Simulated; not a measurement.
# A crystal of composition NaBF4 at more than one level of theory

Plane-wave PAW calculations, scalar-relativistic unless spin-orbit coupling is named; Γ-centred meshes, relaxations with the symmetry kept. Pressure is positive in compression. No spin polarisation at the first level.

Cutoff 420 eV; k points 4×4×4 on the computed 12-atom cell (Γ-centred); Gaussian smearing, width 0.02 eV; no spin polarisation.

Structure relaxed with PBE+D3(BJ):

```cif
data_structure
_symmetry_space_group_name_H-M 'Cmcm'
_symmetry_Int_Tables_number 63
_cell_length_a 6.8503
_cell_length_b 6.2424
_cell_length_c 6.8555
_cell_angle_alpha 90.000
_cell_angle_beta 90.000
_cell_angle_gamma 90.000
_cell_volume 293.16
loop_
_atom_site_label
_atom_site_type_symbol
_atom_site_symmetry_multiplicity
_atom_site_Wyckoff_symbol
_atom_site_fract_x
_atom_site_fract_y
_atom_site_fract_z
_atom_site_occupancy
Na1 Na 4 c 0.50000 0.15371 0.25000 1
B1 B 4 c 0.50000 0.65615 0.25000 1
F1 F 8 f 0.50000 0.78935 0.08319 1
F2 F 8 g 0.16733 0.02451 0.25000 1
```

**Question.** What changes with HSE06 (same cell)?

**Answer.**
| level | cell | cutoff (eV) | k mesh | primitive cell | V (Å³/atom) | P (GPa; residual where relaxed) | gap on mesh (eV) |
| --- | --- | --- | --- | --- | --- | --- | --- |
| PBE+D3(BJ) | relaxed | 420 | 4×4×4 | a = 4.63 Å, b = 4.63 Å, c = 6.86 Å, α = 90.00°, β = 90.00°, γ = 84.68° | 12.2 | 0.01 | 7.98 |
| HSE06 | same cell | 420 | 4×4×4 | a = 4.63 Å, b = 4.63 Å, c = 6.86 Å, α = 90.00°, β = 90.00°, γ = 84.68° | 12.2 | -2.20 | 10.29 |

Cost: 2 runs of about 4.5 core-minutes in all, on Intel Xeon Platinum 8488C (Sapphire Rapids) (shared hosts).